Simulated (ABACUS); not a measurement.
Runs of ABACUS 3.10.1 on Cu3Pd. The structure is cubic, space group Pm-3m (No. 221). Conventional cell: a = 3.690 Å, b = 3.690 Å, c = 3.690 Å, α = 90.00°, β = 90.00°, γ = 90.00°. Around Pd (site symmetry m-3m) lie 12 Cu at 2.61 Å. Cu (site symmetry 4/mmm) has 4 Pd at 2.61 Å and 8 Cu at 2.61 Å as nearest neighbours. 

```tsv
potentials or basis	cutoff (eV)	radial cutoff of the potentials (pseudo_rcut)	gap on the mesh (eV)	pressure (GPa)
SPMS ONCV 1.0 PBE, plane waves	1252	7 bohr	none	4.3
SG15 ONCV 1.2 PBE, plane waves	1252	7 bohr	none	(a)
unnamed-code NC PBE, plane waves	1252	7 bohr	none	(b)
PseudoDojo NC SR 0.5 PBE stringent, plane waves	1429	7 bohr	none	3.9
PseudoDojo NC SR 0.4.1 PBE standard, plane waves	1252	7 bohr	none	3.8
GBRV ultrasoft 1.5 PBE, plane waves	544	10 bohr	none	4.4
```

Alike in all rows: task single point; level PBE; no spin polarisation; cell as given; k mesh 5 × 5 × 5; smearing fermi-dirac 0.05 eV.

Question: Estimate the missing entries.

Answer: (a) 4.1; (b) 4.0.

Caveats: this set's palladium file may shift the pressure by some GPa (some runs); there are fewer bands than atomic start orbitals, so a level may be missed at k points of high symmetry (some runs).

A k mesh can miss the band edges, and the runs leave out spin-orbit coupling on Pd.

A gap of «none» marks a metal or a gap under the smearing width.

The runs don't all hold the same shells in valence.

Cost: 6 timed runs behind this (PBE single point; inputs of 4 atoms) needed 22 to 69 s of wall time each (median 27 s), on 4 MPI ranks of Intel Xeon Platinum 8259CL (Skylake/Cascade Lake). Launch command: `OMP_NUM_THREADS=1 mpirun -np 4 abacus > log`. The hosts were shared, so the times are rough.
